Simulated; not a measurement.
NaVS2, one cell by several methods

```
Na V S
1.0
     1.67300    0.96591    7.00667
    -1.67300    0.96591    7.00667
     0.00000   -1.93181    7.00667
Na V S
1 1 2
Cartesian
  0.0000 0.0000 17.4466
  0.0000 0.0000 0.0000
  0.0000 0.0000 12.8222
  0.0000 0.0000 8.4080
```

Atoms are numbered in the order listed.

The cell comes from COD entry 1539328, which wasn't checked; take it as a given geometry.

Other magnetic orders may lie lower; this is the state that the run reached.

Levels of theory: DFT, PBE, PAW with the program's default frozen-core files, scalar-relativistic; DFT, PBE, all-electron LAPW, scalar-relativistic.

For PAW: a Γ-centred 14×14×14 k mesh, Fermi–Dirac smearing of 0.03 eV, cutoff 420 eV, spin-polarised from start moments V2 1.5 μB. LAPW targets a basis error of 0.5 meV/atom. The runs share mesh, smearing and spin set-up. Plane-wave (PAW) pressures include the program's estimate of the Pulay term.

Stress and pressure are positive in compression.

```
method  moment of the cell (μB)                    site moments (μB)  symmetry operations kept  pressure (GPa)
   PAW                     0.12  Na1 0.00, V2 0.10, S3 0.00, S4 0.00                         6            7.40
  LAPW                     1.82  Na1 0.01, V2 1.53, S3 0.00, S4 0.01                         6           11.49
```

Problem. Can the differences be read as the error of the PAW files?

Solution. No. The runs ended on different magnetic or orbital states, as the moments or the symmetry kept show, so the differences mix the choice of state with the method.

Of two timed runs behind this (inputs of 4 atoms), the shorter took 4.5 min of wall time and the longer 16 min, on one thread (processor not recorded). The program was a development build.
